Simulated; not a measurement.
TiAu under changes of volume

One of the cells (17.228 Å³/atom); the others are scaled copies at fixed shape and fractional positions:

```
CELL_PARAMETERS angstrom
3.25400 0.00000 0.00000
0.00000 3.25400 0.00000
0.00000 0.00000 3.25400
ATOMIC_POSITIONS crystal
Au 0.00000 0.00000 0.00000
Ti 0.50000 0.50000 0.50000
```

Measurements of this composition are mostly on another form, of space group No. 51.

```yaml
Program: an electronic-structure code
Functional: HSE06
Potentials_or_basis: built-in PAW
Cutoff: "420 eV (not typed: the program's choice for these potentials)"
k_mesh: 6 × 6 × 6
Occupations: fermi-dirac, width 0.05 eV
Spin: no spin polarisation
```

```tsv
volume (Å³/atom)	energy over the lowest point (meV/atom)	pressure (GPa)
16.194	?	?
16.538	6.00	4.7
16.883	0.00	1.1
17.228	1.29	-2.0
17.572	8.98	-4.9
17.917	22.45	-7.4
18.261	40.99	-9.6
```

Problem. What does the run at 16.194 Å³/atom give?

Solution. Energy over the lowest point 20.13 meV/atom; pressure 8.7 GPa.

Worked out: A Birch-Murnaghan fit of order 3 (a polynomial in V^(-2/3)) to the other rows has its minimum at 16.99 Å³/atom with B0 = V·E''(V) = 160 GPa and B' = 4.7. It gives 20.09 meV/atom at 16.194 Å³/atom, against the run's 20.13, and -dE/dV = 8.6 GPa, against 8.7.

Energies are extrapolated to zero smearing.

Caveats: the PAW data sets come from PBE, with cores solved anew for the run's functional, which leaves a small shift of forces and pressure; the thresholds are loose for stress.

Time and hardware: 7 timed runs behind this (HSE06 single point; inputs of 2 atoms) took 16 to 24 s of wall time each (median 20 s), on one NVIDIA H100 GPU, with 2 threads of AMD EPYC 7R13 (Zen 3). The hosts were shared, and the program was a development build.
